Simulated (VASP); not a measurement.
Runs of VASP 6.6.1 on RbVF3. The structure is cubic, space group Pm-3m (No. 221). Conventional cell: a = 4.182 Å, b = 4.182 Å, c = 4.182 Å, α = 90.00°, β = 90.00°, γ = 90.00°. Around Rb (site symmetry m-3m) lie 12 F at 2.96 Å. V (site symmetry m-3m) is surrounded by 6 F at 2.09 Å. Around F (site symmetry 4/mmm) lie 2 V at 2.09 Å. 

```tsv
task	level	potentials or basis	spin	U	cell	k mesh	cutoff (eV)	smearing	LDAUTYPE	hund's J	monkhorst-Pack mesh	k mesh for the DOS	occupations for the DOS	other keys	gap on the mesh (eV)	pressure (GPa)	moment (μB)
single point	rev-vdW-DF2	VASP PAW PBE potentials, release 64 (Rb_sv, V_sv, F)	collinear, ferromagnetic start	-	atoms moved at random, drawn with an rms of 0.15 Å	7 × 7 × 7	520	fermi-dirac 0.02 eV	-	-	-	-	-	-	0.84	1.6	3.00
single point	PBE	VASP PAW PBE potentials, release 64 (Rb_sv_GW, V_sv_GW, F_GW)	collinear, ferromagnetic start	-	as given	7 × 7 × 7	550	gaussian 0.05 eV	-	-	-	-	-	-	0.88	-	3.00
band structure	rSCAN	VASP PAW PBE potentials, release 64 (Rb_sv, V_sv, F)	collinear, random start	-	as given	9 × 9 × 9	520	fermi-dirac 0.05 eV	-	-	-	-	-	k = 9 × 9 × 9	(a)	-0.6	3.00
optical spectrum	PBE+U	VASP PAW PBE potentials, release 64 (Rb_sv, V_sv, F)	collinear, random start	V d U = 1 eV, J = 0.5 eV	volume scaled by 0.8	7 × 7 × 7	520	fermi-dirac 0.02 eV	1	0.5	yes	-	-	shifted = yes; ISYM = 1	-	33.6	3.00
density of states	LDA+U	VASP PAW LDA potentials, release 64 (Rb_sv, V_sv, F)	collinear, zero start	V d U = 6.2 eV, J = 1.0 eV	as given	7 × 7 × 7	520	gaussian 0.05 eV	1	1	-	11 × 11 × 11	tetrahedron	-	-	-	(b)
```

Q: Fill in the values left out.

A: (a) 1.97; (b) 0.00.

Caveats: the PAW data sets were made with another functional, which shifts forces and pressure a little (some runs); an odd mesh through Γ misses points on the zone boundary, where band edges often lie (some runs); the cutoff is under 1.25 times the usual one of these potentials, so pressure, stress and relaxed cells hold a basis-set (Pulay) error (some runs); spectra need much finer meshes, so this one isn't converged (some runs); independent-particle spectra lack excitons (some runs); tetrahedron occupations give inexact forces and stress in metals (some runs).

A k mesh can miss the band edges, and the runs leave out spin-orbit coupling on Rb.

Timing: 5 timed runs behind this (inputs of 5 atoms) took 52 s to 5.3 min of wall time each (median 59 s), on one MPI rank of Intel Xeon 6975P-C (Granite Rapids). For example: PBE single point, 52 s; rev-vdW-DF2 single point, 3.1 min; rSCAN band structure, 5.3 min. Launch command: `mpirun -np 1 vasp_std > vasp.out`. This isn't a like-for-like benchmark. The hosts were shared, so the times are rough.
